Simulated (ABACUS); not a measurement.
Crystal: SiC (Moissanite 3C).

```
Si C
1.0
    -2.17900    0.00000    2.17900
     0.00000    2.17900    2.17900
    -2.17900    2.17900    0.00000
Si C
1 1
Direct
  0.00000 0.00000 0.00000
  0.25000 0.25000 0.25000
```

Base run:

```yaml
Program: ABACUS 3.10.1
Functional: revTPSS
Potentials_or_basis: SG15 ONCV 1.2 PBE
Cutoff: 1293 eV
Density_cutoff: 5170 eV
Basis: plane waves
k_mesh: 6 × 6 × 6
Occupations: fermi-dirac, width 0.05 eV
Spin: no spin polarisation
```

Its results: band gap on the k mesh 1.35 eV, indirect (least direct gap 4.52 eV); pressure 1.8 GPa.

The run is repeated on the same cell with these changes: functional from revTPSS to TM. What comes out?

Band gap on the k mesh 1.42 eV, indirect (least direct gap 4.56 eV); pressure 0.6 GPa.

Caveats: the potentials were made for another functional, which shifts forces and pressure.

A k mesh can miss the band edges.

Not every run made on this cell is shown here.

Wall times with 2 atoms in the input: revTPSS band structure, 4.3 s on 4 MPI ranks of AMD EPYC 9R45 (Zen 5); TM band structure, 8.5 s on 4 MPI ranks of Intel Xeon Platinum 8488C (Sapphire Rapids). Each time covers all that its run computed. The hosts were shared with other jobs.
